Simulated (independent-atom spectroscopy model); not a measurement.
Line intensities are computed for a thin foil, without absorption or detector efficiency. Only a fixed set of main lines is modelled (Kα, Kβ; from Sc Lℓ, Lη, Lα, Lβ1-4,6,15, Lγ1-3; from Gd Mα and Mβ, which are rough), and Siegbahn partners within 80 eV are merged at their weighted mean. Lines under 0.5 % are left out. Conditions: 100 keV beam, spectrum up to 20 keV.

Q: Every element of the compound shows at least one peak. Which elements are present, and in what ratio?

```tsv
energy (keV)	relative intensity
0.525	100.0
1.041	33.9
1.837	76.6
1.901	23.7
7.604	1.3
8.646	26.6
9.845	1.6
10.010	11.1
10.159	2.0
10.274	4.8
11.685	2.1
12.050	0.92
```

In this model the signal per atom, relative to the largest, is 0.326 for the peak at 0.525, 0.442 for the peak at 1.041, 1.00 for the peak at 1.837.

A: NaReO₄. Assignments: 0.525 O Kα1,2, 1.041 Na Kα1,2, 1.837 Re Mα1,2, 1.901 Re Mβ, 7.604 Re Lℓ, 8.646 Re Lα1,2, 9.845 Re Lβ4, 10.010 Re Lβ1, 10.159 Re Lβ3, 10.274 Re Lβ2,15, 11.685 Re Lγ1, 12.050 Re Lγ2,3. Intensity over signal per atom gives O 100.0/0.326 ≈ 310, Na 33.9/0.442 ≈ 77, Re 76.6/1.00 ≈ 77, in the ratio 4 : 1 : 1.
